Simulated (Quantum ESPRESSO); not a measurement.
Crystal: HgTe.

```xyz
2
Lattice="-3.0456 3.0456 1.5594 3.0456 -3.0456 1.5594 3.0456 3.0456 -1.5594" Properties=species:S:1:pos:R:3 pbc="T T T"
Hg    0.0000    3.0456    0.7797
Te    0.0000    0.0000    0.0000
```

Measurements of this composition are mostly on another form, of space group No. 216.

```yaml
Program: Quantum ESPRESSO 7.5
Task: single point
Functional: PBE
Potentials_or_basis: SSSP 1.3 efficiency PBE
Cutoff: 816 eV
Density_cutoff: 5987 eV
k_mesh: 10 × 10 × 10
Occupations: fermi-dirac, width 0.05 eV
Spin: no spin polarisation
```

On this cell: pressure -0.2 GPa; largest force under 0.003 eV/Å; band gap on the k mesh none (metal or under the smearing width).

The same run follows on a disturbed copy (atoms moved at random, drawn with an rms of 0.05 Å):

```
CELL_PARAMETERS angstrom
-3.04560 3.04560 1.55941
3.04560 -3.04560 1.55941
3.04560 3.04560 -1.55941
ATOMIC_POSITIONS crystal
Hg 0.75864 0.25433 0.50430
Te 0.99505 0.99696 0.99825
```

Problem. What does the disturbed cell give?

Solution. The energy (extrapolated to zero smearing) moves by +0.5 meV/atom; pressure -0.2 GPa; largest force 0.051 eV/Å; band gap on the k mesh none (metal or under the smearing width).

Forces on the atoms (eV/Å):
```
Hg   0.001 -0.051 -0.003
Te  -0.001  0.051  0.003
```

Stress tensor (GPa, compression positive):
```
-1.75  0.00  0.00
 0.00 -1.64 -0.02
 0.00 -0.02  2.84
```

Of two timed runs behind this (PBE single point; inputs of 2 atoms), the shorter needed 91 s of wall time and the longer 7.5 min, on 2 MPI ranks of Arm Neoverse V1. Launch command: `OMP_NUM_THREADS=1 mpirun -n 2 pw.x -nk 2 -in pw.in > pw.out`. The hosts were shared, so the times are rough.
